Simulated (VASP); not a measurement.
Wanted: the native input for a VASP 6.6.1 run.

```
Task                   : electron localisation function
Functional             : PBE
Potentials or basis    : VASP PAW PBE potentials, release 64 (Cu, O)
Cutoff                 : 520 eV
k mesh                 : 10 × 10 × 5
Occupations            : gaussian, width 0.02 eV
Spin                   : no spin polarisation
Further INCAR settings : ALGO = Normal; EDIFF = 1e-06
```

The structure of CuO (Tenorite) lies in POSCAR:

```
CuO
1.0
    2.3418500000     -1.7113000000      0.0000000000
    2.3418500000      1.7113000000      0.0000000000
   -0.8500274268      0.0000000000      5.0578693947
Cu O
2 2
Direct
    0.5000000000      0.0000000000      0.5000000000
    0.0000000000      0.5000000000      0.0000000000
    0.4184000000      0.5816000000      0.7500000000
    0.5816000000      0.4184000000      0.2500000000
```

These files were run (other wordings do the same):

INCAR

```
  ALGO = Normal
  EDIFF = 1E-6
  ENCUT = 520
  GGA = PE
  ISIF = 2
  ISMEAR = 0
  LASPH = True
  LCHARG = True
  LELF = True
  LREAL = False
  LWAVE = False
  NELM = 60
  PREC = Accurate
  SIGMA = 0.02
```

KPOINTS

```
k-points
0
Gamma
  10 10 5
```

Potentials or basis: VASP PAW PBE potentials, release 64 (Cu, O).

Command:

```console
$ cat potpaw_PBE.64/Cu/POTCAR potpaw_PBE.64/O/POTCAR > POTCAR
$ mpirun -np 1 vasp_std > vasp.out
```

Results of the run:

* Pressure: 6.3 GPa
* Largest force: 0.218 eV/Å
* Band gap on the k mesh: none (metal or under the smearing width)

Caveat: the run has no spin polarisation; semilocal functionals often make such compounds metallic where correlation or magnetic order opens a gap, which also shifts bond lengths.

Run time: 41 s on 1 thread of Intel(R) Xeon(R) 6975P-C (Granite Rapids), with other jobs on the host, peak memory 0.24 GiB.
